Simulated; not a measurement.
Theory: DFT PBE, scalar-relativistic, plane waves, PAW. Settings: cutoff 420 eV, Γ-centred meshes spaced at most about 0.3 Å⁻¹, and about 0.25 Å⁻¹ or finer for metals (2π included), Gaussian smearing. No spin polarisation.

These are static total energies at zero pressure.

Compare these two cells of Mo2C, each relaxed at this level.

1.

Space group Pbcn (No. 60). a = 4.746 Å, b = 6.059 Å, c = 5.222 Å, α = 90.00°, β = 90.00°, γ = 90.00°
| atom | site | symmetry | x | y | z |
| --- | --- | --- | --- | --- | --- |
| Mo | 8d | 1 | 0.2462 | 0.8776 | 0.0797 |
| C | 4c | .2. | 0.5000 | 0.8769 | 0.7500 |

2.

Space group Cm (No. 8). a = 10.940 Å, b = 3.022 Å, c = 4.589 Å, α = 90.00°, β = 99.67°, γ = 90.00°
```json
{"atom": "Mo", "site": "2a", "symmetry": "m", "x": "0.1218", "y": "0.0000", "z": "0.3336"}
{"atom": "Mo", "site": "2a", "symmetry": "m", "x": "0.3766", "y": "0.0000", "z": "0.2353"}
{"atom": "Mo", "site": "2a", "symmetry": "m", "x": "0.0459", "y": "0.5000", "z": "0.8003"}
{"atom": "Mo", "site": "2a", "symmetry": "m", "x": "0.2989", "y": "0.5000", "z": "0.6983"}
{"atom": "C", "site": "2a", "symmetry": "m", "x": "0.2001", "y": "0.0000", "z": "0.9108"}
{"atom": "C", "site": "2a", "symmetry": "m", "x": "0.4567", "y": "0.5000", "z": "0.0216"}
```

Question: Which would you expect to be lower, and how large is the difference?

Answer: Cell 1 is lower, by 149 meV/atom. Cell 1 has space group Pbcn (No. 60), 12.5 Å³/atom and no gap on its mesh; cell 2 has space group Cm (No. 8), 12.5 Å³/atom and no gap. Counting C atoms around Mo (those within 1.25 times the shortest such distance or 1.15 times the sum of covalent radii; a plus sign parts nearer from farther groups; a slash parts the counts of unlike sites), cell 1 has Mo 3 and cell 2 has Mo 2+1/3/4. In cell 1, Mo is surrounded by 3 C at 2.10–2.13 Å and 12 Mo at 2.89–3.03 Å; C has 6 Mo at 2.10–2.13 Å. In cell 2, Mo on its first site has 1 C at 2.11 Å, 1 C at 2.25 Å, 1 C at 2.64 Å and 11 Mo at 2.78–3.04 Å; Mo on its second site is surrounded by 2 C at 2.07 Å, 1 C at 2.23 Å and 11 Mo at 2.85–3.04 Å; C on its first site is surrounded by 6 Mo at 2.18–2.26 Å; 3 more sites not described. Origin: cell 1, reached from a Materials Project cell; cell 2, invented, then shaken at random and relaxed again.

Cells relaxed within their symmetry can be saddle points.
